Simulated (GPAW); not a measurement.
Pt:

```
Pt
1.0
    -1.58422    1.58422    1.58422
     1.58422   -1.58422    1.58422
     1.58422    1.58422   -1.58422
Pt
1
Direct
  0.00000 0.00000 0.00000
```

This isn't the form of Pt at room conditions, which is fcc.

```yaml
Program: GPAW 26.7.0
Task: relaxation of cell and atoms
Functional: PBEsol
Dispersion: D3(BJ)+ATM
Potentials_or_basis: PAW data sets generated in the run's folder for this functional
Cutoff: 600 eV
Basis: pw
k_mesh: 12 × 12 × 12
Occupations: fermi-dirac, width 0.05 eV
Spin: no spin polarisation
```

At the start: pressure -16.7 GPa; volume 15.90 Å³/atom.

**Question.** Where does the relaxation end?

**Answer.** Over 3 steps the energy falls by 58.0 meV/atom and the volume is 14.87 Å³/atom (-6.5 %); space group Im-3m (No. 229, to 0.05 Å).

Step by step:
```
step  energy change (eV)  largest force (eV/Å)  pressure (GPa)  volume (Å³)
   1              0.0000                0.0000          -16.66        15.90
   2             -0.0578                0.0000            1.03        14.82
   3             -0.0580                0.0000           -0.12        14.87
```

Final structure:
```
CELL_PARAMETERS angstrom
-1.54921 1.54921 1.54921
1.54921 -1.54921 1.54921
1.54921 1.54921 -1.54921
ATOMIC_POSITIONS crystal
Pt 0.00000 0.00000 0.00000
```

Caveat: the real-space grid changes only in steps as the cell moves; pairwise dispersion overbinds metals, which lowers pressure and volume.

Timing: the GPAW run behind this took 14 s of wall time on one thread of AMD EPYC 9R45 (Zen 5). The host was shared, so the time is rough.
